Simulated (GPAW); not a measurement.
## GeI2 in GPAW: convergence with density grid spacing (A)

Crystal: GeI2.

```
I Ge
1.0
     4.13000    0.00000    0.00000
    -2.06500    3.57668    0.00000
     0.00000    0.00000    6.79000
I Ge
2 1
Direct
  0.66667 0.33333 0.75000
  0.33333 0.66667 0.25000
  0.00000 0.00000 0.00000
```

- Program: GPAW 26.7.0
- Task: convergence study
- Functional: LDA
- Potentials or basis: the program's PAW data sets (release 1.2.1) made for this functional
- Cutoff: 600 eV
- Basis: pw
- Grid spacing: 0.24 Å
- k mesh: 6 × 6 × 3
- Occupations: fermi-dirac, width 0.05 eV
- Spin: no spin polarisation

These are the settings of the first run; the series varies density grid spacing (A), with any setting tied to it.

Hardware: 1 thread of Arm Neoverse N1, on a shared host.

```csv
density grid spacing (A),"energy less the tightest run, at zero smearing (meV/atom)",SCF cycles,CPU time (s),peak memory (GiB)
0.24,0.51,9,19,0.17
0.2,0.04,9,24,0.17
0.17,0.00,9,26,0.18
0.15,0.00,9,38,0.19
0.13,0.00,9,42,0.21
0.11,0.00,9,90,0.26
0.09,0.00,9,160,0.36
```

Against the tightest run, the energy stays within 1 meV/atom from 0.24 on. The tightest run that finished is the yardstick and may itself not be fully converged.
